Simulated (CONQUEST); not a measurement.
# AlN (F-43m) in CONQUEST: settings compared, part 2 of 2

CONQUEST 1.3. The steps go on from the part before.

## (4) Single point, revPBE

File Conquest_input:

```
IO.Title AlN
IO.Coordinates coords.dat
IO.FractionalAtomicCoords F
IO.Iprint 2
IO.Iprint_init 1
General.NumberOfSpecies 2
General.PseudopotentialType hamann
General.FunctionalType 102
General.DifferentFunctional T
AtomMove.TypeOfRun static
AtomMove.FullStress T
Grid.GridCutoff 150
DM.SolutionMethod diagon
Diag.MPMesh T
Diag.GammaCentred T
Diag.MPMeshX 6
Diag.MPMeshY 6
Diag.MPMeshZ 4
Diag.kT 0.00099223
minE.SCTolerance 1e-6
SC.MaxIters 100
IO.AtomChargeOutput T
IO.DumpChargeDensity T
IO.DumpESPot T
%block ChemicalSpeciesLabel
1 26.980 Al
2 14.010 N
%endblock
```

File coords.dat:

```
    5.8366710591     0.0000000000     0.0000000000
    0.0000000000     5.8366710591     0.0000000000
    0.0000000000     0.0000000000     8.2542993708
4
  0.0000000000   0.0000000000   0.0000000000 1 T T T
  2.9183355295   2.9183355295   4.1271496854 1 T T T
  0.0000000000   2.9183355295   6.1907245281 2 T T T
  2.9183355295   0.0000000000   2.0635748427 2 T T T
```

Potentials or basis: PseudoDojo NC PBE, SZP, grid cutoff 150 Ha.

Started as:

```sh
OMP_NUM_THREADS=1 Conquest
```

Standard output:

```text
Simulation cell dimensions:     5.8367 a0 x     5.8367 a0 x     8.2543 a0

      Atomic coordinates (a0)
         Atom         X         Y         Z  Species
            1    0.0000    0.0000    0.0000        1
            2    2.9183    2.9183    4.1271        1
            3    0.0000    2.9183    6.1907        2
            4    2.9183    0.0000    2.0636        2

         Monkhorst-Pack mesh:   6 x   6 x   4 gamma-centred
        This calculation includes non-local pseudopotentials,
         with a maximum core radius of      8.23709393

    Job title: AlN
    Job to be run: static calculation

[... 5 lines left out ...]
      Using Fermi-Dirac smearing

    Integration grid size:     36 x   36 x   48

    Integration grid spacing:  0.162 a0 x 0.162 a0 x 0.172 a0

    Number of species:  2
    --------------------------------------------------------
    |   #  mass (au)  Charge (e)  SF Rad (a0)  NSF  Label  |
    --------------------------------------------------------
    |   1     26.980       3.000        8.426    9  Al     |
    |   2     14.010       5.000        5.675    9  N      |
    --------------------------------------------------------
          SCF tolerance:                 0.00000100
          SCF iterations:               100

    The functional used will be GGA revPBE98

           radial cut-off to be used is taken to be max PAO cut-off radius for this species:    8.237094

           greatest ang. mom. for making density from PAOs:  2

           radial cut-off to be used is taken to be max PAO cut-off radius for this species:    5.483972

           greatest ang. mom. for making density from PAOs:  2
    Minimum blocs/proc is      972. Maximum blocs/proc is      972
    set_atom_dens: In set_atomic_density, electrons :      16.000000000000
 matrix_size & matrix_size_padH =           36          36

    Screened ion int: energy:     -16.854461143955 Ha

    new_SC_potl: Starting.  Tolerance:  0.10000E-05

    PulayMixSC: Starting Pulay mixing, A_up =  0.500 A_dn =  0.500
    PulayMixSC: Spin non-polarised calculation.
          Harris-Foulkes Energy            :       -25.683031184319319 Ha
          (TS=0 as O(N) or entropic contribution is negligible)
          DFT Total Energy                 :       -25.317163988427993 Ha
          Total number of electrons        :        15.999999999999991
    PulayMixSC: Pulay iteration     1 residual:              0.17935E-01
          Harris-Foulkes Energy            :       -25.551453094836127 Ha
          (TS=0 as O(N) or entropic contribution is negligible)
          DFT Total Energy                 :       -25.517855741462281 Ha
          Total number of electrons        :        15.999990666836313
    PulayMixSC: Pulay iteration     2 residual:              0.76509E-02
          Harris-Foulkes Energy            :       -25.538667149354382 Ha
          (TS=0 as O(N) or entropic contribution is negligible)
          DFT Total Energy                 :       -25.538679260508324 Ha
          Total number of electrons        :        15.999985173958576
    PulayMixSC: Pulay iteration     3 residual:              0.21857E-02
          Harris-Foulkes Energy            :       -25.538756056589190 Ha
          (TS=0 as O(N) or entropic contribution is negligible)
          DFT Total Energy                 :       -25.538755544948451 Ha
          Total number of electrons        :        15.999976401644043
    PulayMixSC: Pulay iteration     4 residual:              0.11340E-03
          Harris-Foulkes Energy            :       -25.538755988604567 Ha
          (TS=0 as O(N) or entropic contribution is negligible)
          DFT Total Energy                 :       -25.538755940378781 Ha
          Total number of electrons        :        15.999976816236448
    PulayMixSC: Pulay iteration     5 residual:              0.14586E-04
          Harris-Foulkes Energy            :       -25.538755944755003 Ha
          (TS=0 as O(N) or entropic contribution is negligible)
          DFT Total Energy                 :       -25.538755942243757 Ha
          Total number of electrons        :        15.999976913769837
    PulayMixSC: Pulay iteration     6 residual:              0.15799E-05
          Harris-Foulkes Energy            :       -25.538755943776014 Ha
          (TS=0 as O(N) or entropic contribution is negligible)
          DFT Total Energy                 :       -25.538755943760403 Ha
          Total number of electrons        :        15.999976916828512
    PulayMixSC: Pulay iteration     7 residual:              0.25344E-06
    PulayMixSC: Reached SCF tolerance of  0.25344E-06 after      7 iterations
      | Number of electrons      =        15.999977
      |* band energy as 2Tr[K.H] =        -8.160067917630213 Ha
      |  screened ion-ion energy =       -16.854461143954637 Ha
      |  Ha correction           =        -1.242753636446053 Ha
      |  XC correction           =         0.718531265371100 Ha
      |* Harris-Foulkes energy   =       -25.538755943776014 Ha
      |* DFT total energy        =       -25.538755943760403 Ha
      |  estimated accuracy      =        -0.000000000015611 Ha

    force: Forces on atoms (Ha/a0)
    force:  Atom   X              Y              Z
    force:     1  -0.0000000000  -0.0000000000  -0.0000000000
    force:     2   0.0000000000   0.0000000000  -0.0000000000
    force:     3  -0.0000000000   0.0000000000   0.0000000000
    force:     4   0.0000000000  -0.0000000000  -0.0000000000

    force: Maximum force :        0.00000000(Ha/a0) on atom         4 in x direction
    force: Force Residual:        0.00000000 Ha/a0
    force: Total stress:        -10.27783480     0.00000000     0.00000000 GPa
                            -0.00000000   -10.27783480    -0.00000000
                             0.00000000    -0.00000000   -10.51471544
    force: Average pressure:     10.35679502 GPa

    force: Finished force
    get_E_and_F: Change in energy during last step of electronic optimisation:  0.97899E-09

    BIBLIOGRAPHY: Please consider citing the following references in the conquest.bib file

    CONQUEST:         Bowler2002pt, Miyazaki2004, Nakata2020
    Basis:            Bowler2019
    DM:               Bowler:2006xr
    Pseudopotentials: Hamann2013, Bowler2019
    XC functional:    Zhang1998

    Warnings written to file Conquest_warnings; please check
```

Results:

```yaml
Free_energy: -694.9450 eV
Pressure: 10.4 GPa
Band_gap_on_the_k_mesh: 3.36 eV
Mulliken_charges: Al +0.83; N -0.83 e
```

Caveat: the potentials were made for another functional, which shifts forces and pressure; the atomic basis is small; Mulliken charges move with the basis; the box holds several primitive cells, so bands are folded and the points are those of the box's own zone; the basis of atomic orbitals isn't converged, which shifts pressures, moduli and gaps; the run breaks the cell's symmetry a little.

## (5) Overview

| task | level | potentials or basis | spin | cell | k mesh | smearing | optimiser | max steps of the ions | SCF tolerance | ensemble | temperature | other keys | gap on the mesh (eV) | pressure (GPa) |
| --- | --- | --- | --- | --- | --- | --- | --- | --- | --- | --- | --- | --- | --- | --- |
| relaxation of the atoms | PBEint | PseudoDojo NC PBEsol, SZ, grid cutoff 120 Ha | collinear, antiferromagnetic start | atoms relaxed from: atoms moved at random, drawn with an rms of 0.1 Å | 9 × 9 × 6 | fermi-dirac 0.1 eV | cg | 30 | 1e-07 | - | - | several, not listed | 3.97 | 19.4 |
| molecular dynamics | PBE+D2 | PseudoDojo NC PBE, DZP, multi-site functions of range 10 bohr, grid cutoff 100 Ha | off | volume scaled by 1.04 | 6 × 6 × 4 | fermi-dirac 0.05 eV | - | 20 | 1e-05 | nve | 1000 K | - | - | - |
| single point | revPBE | PseudoDojo NC PBE, SZP, grid cutoff 150 Ha | off | as given | 6 × 6 × 4 | fermi-dirac 0.027 eV | - | - | 1e-06 | - | - | - | 3.36 | 10.4 |

Caveats: the basis of atomic orbitals isn't converged, which shifts pressures, moduli and gaps; the potentials were made for another functional, which shifts forces and pressure (some runs); the atomic basis is small (some runs); an odd mesh through Γ misses points on the zone boundary, where band edges often lie (some runs); multi-site functions contract the basis, which raises the energy a little and makes forces and stress less exact (some runs); the box holds several primitive cells, so bands are folded and the points are those of the box's own zone (some runs); the run breaks the cell's symmetry a little (some runs).

Total energies depend on the potentials used, so only differences within one code and one set of settings carry meaning.
